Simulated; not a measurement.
# InRh: how the settings move a single-point run

Aim: see which settings change the result for InRh, by how much, and at what cost.

Method: reference: DFT, LDA, all-electron LAPW, scalar-relativistic.

### Step 1. The structure to begin with

It takes space group Pm-3m (No. 221, cubic). The conventional cell has a = 3.196 Å, b = 3.196 Å, c = 3.196 Å, α = 90.00°, β = 90.00°, γ = 90.00°. Around In (site symmetry m-3m) lie 8 Rh at 2.77 Å. Around Rh (site symmetry m-3m) lie 8 In at 2.77 Å.

Structure file:

```
In Rh
1.0
     3.19600    0.00000    0.00000
     0.00000    3.19600    0.00000
     0.00000    0.00000    3.19600
In Rh
1 1
Direct
  0.50000 0.50000 0.50000
  0.00000 0.00000 0.00000
```

### Step 2. Baseline

input.yaml reads:

```yaml
crystal:
  lattice:
    - [3.196, 0.0, 0.0]
    - [0.0, 3.196, 0.0]
    - [0.0, 0.0, 3.196]
  atoms:
    - { symbol: In, position: [0.5, 0.5, 0.5] }
    - { symbol: Rh, position: [0.0, 0.0, 0.0], spin: 0.05 }
magnetization:
  spin_polarized: true
  magnetic_field: 200
kpoints:
  mp_grid: { grid: [10, 10, 10] }
scf:
  occupations: { method: fermi_dirac, width: 0.05 }
  convergence: { dr2_threshold: 1.0e-10 }
  lower_state_search: "off"
hamiltonian:
  xc: lda
  pseudopotentials: { kind: all_electron, lapw: { basis_error: 0.0005 } }
output:
  forces: true
  stress: true
  eigenvalues: false
```

Command:

```bash
dft run input.yaml --threads 1 --pin off --max-ram 3072MiB --backend cpu --events-out ev --progress --plain --runs-dir out
```

The main lines of its log:

```text
[...]
Basis set: ecut = 282.0996940294288 eV, 365 PW (Γ), exchange–correlation at level 2
[...]
Magnetic group: BNS 221.92 (UNI 1594), of the structure as read, at distance tolerance 3.2e-5 Å
k-points: 56 of 1000
[...]
Magnetic field: 200 T along the axis of the moments, on the spin alone (11.5768 meV per μB along it)
[...]
SCF iter   1: F=—  HF=-289969.808900 eV  |F-HF|=—  |Δ(HF+E_count)|=         —  Δρ=1.05e-2 (↑1.05e-2 ↓1.05e-2)  dr2=1.16e-1  dr2_m=3.65e-5  M=0.036 μB ∫|m|=0.036 μB  β_m=0.30  ethr=2.41e-4  ⟨swp⟩=3.0  Hψ=22026  notcnv=0
preconditioner: auto → Kerker (q_TF=auto, 2.909 Å⁻¹)  [metal: Δε(μ)=0.005 eV  Ē_g=14.337 eV  σ=0.050 eV  W_gap=0.03  n_scr=18 (ndim 8)  ℏωp=30.5 eV  f_vac=0.000  D(μ)=1.51/eV (n_scr^D=18)]
[...]
SCF iter   2: F=—  HF=-289969.610978 eV  |F-HF|=—  |Δ(HF+E_count)|=   1.98e-1  Δρ=8.73e-3 (↑8.47e-3 ↓8.73e-3)  dr2=1.58e-1  dr2_m=2.83e-5  M=0.032 μB ∫|m|=0.033 μB  β_m=0.30  ethr=2.41e-4  ⟨swp⟩=2.0  Hψ=9852  notcnv=0
[...]
SCF iter  16: F=—  HF=-289969.518172 eV  |F-HF|=—  |Δ(HF+E_count)|=  2.33e-10  Δρ=3.08e-7 (↑3.08e-7 ↓2.90e-7)  dr2=1.47e-10  dr2_m=5.55e-13  M=0.032 μB ∫|m|=0.032 μB  β_m=0.87  ethr=5.13e-12 (applied; sched 2.55e-12)  ⟨swp⟩=2.0  Hψ=9333  notcnv=0
SCF iter  17: F=-289969.518172 eV  HF=-289969.518172 eV  |F-HF|=1.16e-10  |Δ(HF+E_count)|=  5.82e-11  Δρ=9.27e-8 (↑9.27e-8 ↓9.26e-8)  dr2=9.10e-12  dr2_m=1.38e-13  M=0.032 μB ∫|m|=0.032 μB  ethr=5.13e-12 (applied; sched 1.00e-12)  ⟨swp⟩=2.0  Hψ=9333  notcnv=0
[...]
SCF converged after 17 iterations
Magnetization: 0.0324 μB (24.0162 up, 23.9838 down)
[...]
Free energy (F): -289969.518172 eV
[...]
E sigma→0 (E₀):  -289969.512196 eV
[...]
Fermi energy:    21.450866 eV
[...]
  P = ⅓ Tr σ = -5.7245 GPa (-57.245 kbar)
[...]
```

Wall time 55 s (1 thread of Arm Neoverse V1, shared host); peak memory 0.55 GiB.

### Step 3. Changing settings: lower_state_search light

input.yaml, as its differences from that of step 2:

```diff
@@ -16,3 +16,3 @@
   convergence: { dr2_threshold: 1.0e-10 }
-  lower_state_search: "off"
+  lower_state_search: light
 hamiltonian:
```

Command:

```bash
dft run input.yaml --threads 1 --pin off --max-ram 3072MiB --backend cpu --events-out ev --progress --plain --runs-dir out
```

Output (excerpt; [...] marks lines left out):

```text
settings of this run that can trade accuracy for cost: output.eigenvalues: false. Do not mix this run's numbers with those of runs without the same settings; the input reference describes each key
LAPW: plane waves up to 8.605 Å⁻¹, error target 5.0e-4 eV per atom; small_component_spin mean_spin; Rh in spheres of 1.376 Å, 27 of its electrons in bands, Dirac shells []; In in spheres of 1.392 Å, 21 of its electrons in bands, Dirac shells []
[...]
Pseudopotentials: kind: all_electron
Pseudopotential: In, LAPW, valence charge 21, Koelling and Harmon's equation, gaussian nucleus
Pseudopotential: Rh, LAPW, valence charge 27, Koelling and Harmon's equation, gaussian nucleus
Functional definition: SPW92
[...]
Crystal: 2 atoms, lattice volume = 32.645 Å³
Basis set: ecut = 282.0996940294288 eV, 365 PW (Γ), exchange–correlation at level 2
Bands: 29, of which v1, the nominal top of the filled ones, is band 24 counted from 1 (23 counted from 0)
Symmetry: 48 space group operations
Space group: Pm-3m (ITA 221), of the structure as read, at distance tolerance 3.2e-5 Å
Magnetic group: BNS 221.92 (UNI 1594), of the structure as read, at distance tolerance 3.2e-5 Å
k-points: 56 of 1000
[...]
Starting moments: Σ|m| = 0.05 μB on 1 of 2 sites
Magnetic field: 200 T along the axis of the moments, on the spin alone (11.5768 meV per μB along it)
[...]
spin-set hold released at iteration 2 (site moments show no strong build): the magnetisation degrees of freedom join the quasi-Newton model from the next iteration; the mixer history was kept
[...]
the basis was enlarged: its passes take 310.3 KiB over the memory plan, 2 of 2 planned eigensolver slots
[...]
SCF iter  13: F=-289969.518172 eV  HF=-289969.518172 eV  |F-HF|=1.16e-10  |Δ(HF+E_count)|=    0.00e0  Δρ=2.24e-7 (↑2.23e-7 ↓2.24e-7)  dr2=5.13e-11  dr2_m=3.73e-14  M=0.032 μB ∫|m|=0.032 μB  ethr=5.13e-12 (applied; sched 3.04e-12)  ⟨swp⟩=2.0  Hψ=9333  notcnv=0
[...]
SCF converged after 13 iterations
Magnetization: 0.0324 μB (24.0162 up, 23.9838 down)
Absolute magnetization: 0.0324 μB (∫|ρ↑−ρ↓|)
Spin contamination: 0.0000 ħ² per cell (⟨S²⟩ above its minimum at these occupations)
Per-site moments (μB) at R_I (Å): [(0.0019944303654853, 1.3920379965643626), (0.028382790540860015, 1.3757791526870138)]
Free energy (F): -289969.518172 eV
[...]
E sigma→0 (E₀):  -289969.512196 eV
Entropy (-TS):   -0.011952 eV (-5.976 meV/atom)
Fermi energy:    21.450868 eV
[...]
--- Forces (eV/Å), atoms counted from 1 ---
  atom   1  In    -0.00000000     0.00000000    -0.00000000
  atom   2  Rh    -0.00000000     0.00000000     0.00000000
[...]
--- Stress (GPa, compression-positive) ---
       -5.724512       0.000000      -0.000000
        0.000000      -5.724512       0.000000
       -0.000000       0.000000      -5.724512
  P = ⅓ Tr σ = -5.7245 GPa (-57.245 kbar)
settings of this run that can trade accuracy for cost: output.eigenvalues: false. Do not mix this run's numbers with those of runs without the same settings; the input reference describes each key
```

Wall time 46 s (1 thread of Arm Neoverse V1, shared host); peak memory 0.56 GiB.

The changed input (search for lower states) leaves the energy the same to the digits printed. Cost: 13 SCF cycles against 17.

### Step 4. Side by side

```tsv
run	ending	energy change	pressure (GPa)	gap (eV)	force (eV/Å)	cycles	time
reference	converged	0	-5.7	0.00	0.00	17	55 s
1: lower_state_search light	converged	0.0 meV/atom	-5.7	0.00	0.00	13	46 s
```

Residual by cycle in the longest SCF loop of each run; runs are numbered as in the table. The quantity is the density residual dr2, in eV.

```tsv
cycle	reference	run 1
1	0.116	0.116
2	0.158	0.158
4	0.0334	0.0599
5	0.00738	0.0176
7	9.0e-5	5.2e-5
8	1.4e-5	8.9e-6
10	4.7e-6	8.2e-8
11	1.3e-6	9.6e-9
13	6.8e-8	5.1e-11
14	5.4e-9	-
16	1.5e-10	-
17	9.1e-12	-
```

What this shows: The changed input (search for lower states) leaves the energy the same to the digits printed. Cost: 13 SCF cycles against 17.
